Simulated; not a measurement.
## La2GeO5, one structure, two calculations

Cell: a Materials Project structure (computed, not necessarily an observed phase).

```cif
data_La2GeO5
_symmetry_space_group_name_H-M 'P2_1/c'
_symmetry_Int_Tables_number 14
_cell_length_a 9.6081
_cell_length_b 7.4727
_cell_length_c 7.1014
_cell_angle_alpha 90.000
_cell_angle_beta 107.410
_cell_angle_gamma 90.000
loop_
_atom_site_label
_atom_site_type_symbol
_atom_site_symmetry_multiplicity
_atom_site_Wyckoff_symbol
_atom_site_fract_x
_atom_site_fract_y
_atom_site_fract_z
La1 La 4 e 0.3825 0.6446 0.0836
La3 La 4 e 0.9783 0.3752 0.7653
Ge Ge 4 e 0.2980 0.4117 0.5402
O13 O 4 e 0.5919 0.7727 0.4473
O14 O 4 e 0.1102 0.1376 0.9903
O16 O 4 e 0.8862 0.1212 0.5510
O19 O 4 e 0.6307 0.0451 0.7501
O22 O 4 e 0.2913 0.9236 0.8557
```

One atom of each set is listed.

First run. All values are calculated (DFT, PBE, plane waves and PAW, scalar-relativistic, 420 eV cutoff, Γ-centred 3×3×4 k-points, Fermi–Dirac smearing 0.02 eV), not measured.

| site | V_zz (10²¹ V/m²) | η |
| --- | --- | --- |
| La1 | -12.70 | 0.65 |
| La3 | -13.66 | 0.62 |
| Ge | 6.68 | 0.83 |
| O13 | 9.12 | 0.12 |
| O14 | 7.50 | 0.20 |
| O16 | -0.61 | 0.07 |
| O19 | 7.45 | 0.24 |
| O22 | 7.04 | 0.03 |

Second run. The same atoms and settings, except that the functional is r2SCAN and the cutoff is 500 eV.

Task: Given the first result, estimate the second.

Result: 

| site | V_zz | η | change of V_zz |
| --- | --- | --- | --- |
| La1 | -13.23 | 0.63 | -0.53 |
| La3 | -13.92 | 0.63 | -0.26 |
| Ge | 6.93 | 0.83 | +0.25 |
| O13 | 9.02 | 0.14 | -0.10 |
| O14 | 7.54 | 0.20 | +0.04 |
| O16 | -0.67 | 0.27 | -0.06 |
| O19 | 7.45 | 0.24 | 0.00 |
| O22 | 7.14 | 0.04 | +0.10 |

The largest change of V_zz is on La1, from -12.70 to -13.23. In per cent, |V_zz| changes by +2 to +4 on La, +4 on Ge, -1 to +10 on O (all sites that start above 0.5). Where |V_zz| stays above 0.1, η moves most on O16, from 0.07 to 0.27.

Without spin–orbit coupling (the program notes it for La) the gradients can shift by some per cent, and by up to a factor of two, as the program warns.
For the first run: The largest force is 0.4 eV/Å, so the atoms aren't at the calculated equilibrium and relaxing them would move these values.

Of two timed runs behind this (inputs of 32 atoms), the shorter took 2.7 min of wall time and the longer 5.5 min, on one thread of Arm Neoverse V2. Launch command: `dft run input.yaml --threads 1 --pin off --max-ram 3072MiB --backend cpu --events-out ev --progress --plain --runs-dir out`. The hosts were shared, so the times are rough. The program was a development build.
